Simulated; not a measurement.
Lattice vibrations of CsI at Γ

Method: DFT LDA, scalar-relativistic, plane waves, PAW. Settings: 420 eV plane-wave cutoff, Γ-centred 6×6×6 mesh, fixed occupations. No spin polarisation. Phonons by linear response, acoustic sum rule imposed.

Equilibrium structure at this level:
```xyz
2
Lattice="0.0000 3.7291 3.7291 3.7291 0.0000 3.7291 3.7291 3.7291 0.0000" Properties=species:S:1:pos:R:3 pbc="T T T"
Cs    0.0000    0.0000    0.0000
I     3.7291    3.7291    3.7291
```

Spin–orbit coupling is left out, which matters for heavy elements.

Optical modes at Γ (transverse, no macroscopic field); i marks an imaginary frequency:
| frequency (cm⁻¹) | degeneracy | IR intensity of the level ((D/Å)²/amu) |
| --- | --- | --- |
| 72 | 3 | 1.55 |

All 3 optical modes at Γ are real: no displacement of atoms at fixed cell lowers the energy to second order. Strains and modes at other wave vectors aren't tested by this run.

| Item | Value |
| --- | --- |
| Electronic dielectric constant ε∞ (principal values) | 3.04 |
| Static dielectric constant ε0 (principal values) | 5.1 |
| Refractive index √ε∞, mean | 1.74 |
| Kohn–Sham gap on the mesh | 3.83 eV |

Born effective charges (e):
```
       atom Z*xx Z*yy Z*zz mean
Cs (atom 1)   1.21   1.21   1.21   1.21
 I (atom 2)  -1.21  -1.21  -1.21  -1.21
```

This rock-salt form isn't the usual stable structure of the compound.

Cost: the LDA phonon run behind this took 63 s of wall time on one thread (processor not recorded). The program was a development build.
